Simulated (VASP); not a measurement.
Crystal: Mg3Sb2.

```
CELL_PARAMETERS angstrom
4.58200 0.00000 0.00000
-2.29100 3.96813 0.00000
0.00000 0.00000 7.24400
ATOMIC_POSITIONS crystal
Sb 0.66667 0.33333 0.76500
Sb 0.33333 0.66667 0.23500
Mg 0.00000 0.00000 0.00000
Mg 0.66667 0.33333 0.37000
Mg 0.33333 0.66667 0.63000
```

- Program: VASP 6.6.1
- Task: relaxation of cell and atoms
- Functional: PBEsol
- Dispersion: D3(BJ)
- Potentials or basis: VASP PAW PBE potentials, release 64 (Sb, Mg)
- Cutoff: 600 eV
- k mesh: 7 × 7 × 4
- Occupations: fermi-dirac, width 0.05 eV
- Spin: no spin polarisation

At the start: pressure -2.4 GPa; volume 26.34 Å³/atom.

How do energy, volume and symmetry change on relaxing?

Over 10 steps the energy falls by 23.6 meV/atom and the volume is 24.64 Å³/atom (-6.5 %); space group P-3m1 (No. 164, to 0.05 Å).

Step by step:
```csv
step,energy change (eV),largest force (eV/Å),pressure (GPa),volume (Å³)
1,0.0000,0.4696,-2.42,131.71
2,-0.0811,0.4889,0.10,124.28
3,-0.0823,0.4908,0.50,123.28
4,-0.1050,0.2761,0.29,123.23
5,-0.1158,0.0606,0.06,123.16
6,-0.1178,0.0175,-0.06,123.36
7,-0.1179,0.0087,-0.09,123.40
8,-0.1179,0.0076,-0.09,123.40
9,-0.1179,0.0034,0.04,123.09
10,-0.1179,0.0043,0.00,123.19
```

Final structure:
```
CELL_PARAMETERS angstrom
4.49086 0.00000 0.00000
-2.24543 3.88920 0.00000
0.00000 0.00000 7.05327
ATOMIC_POSITIONS crystal
Sb 0.66667 0.33333 0.77857
Sb 0.33333 0.66667 0.22143
Mg 0.00000 0.00000 0.00000
Mg 0.66667 0.33333 0.36782
Mg 0.33333 0.66667 0.63218
```

Caveat: the PAW data sets were made with another functional, which shifts forces and pressure a little.

Run time: the PBEsol+D3(BJ) cell relaxation behind this (5 atoms in its input) took 2.7 min of wall time on one MPI rank of AMD EPYC 9R45 (Zen 5). The command was `mpirun -np 1 vasp_std > vasp.out`. The host was shared with other jobs, which can slow a run.
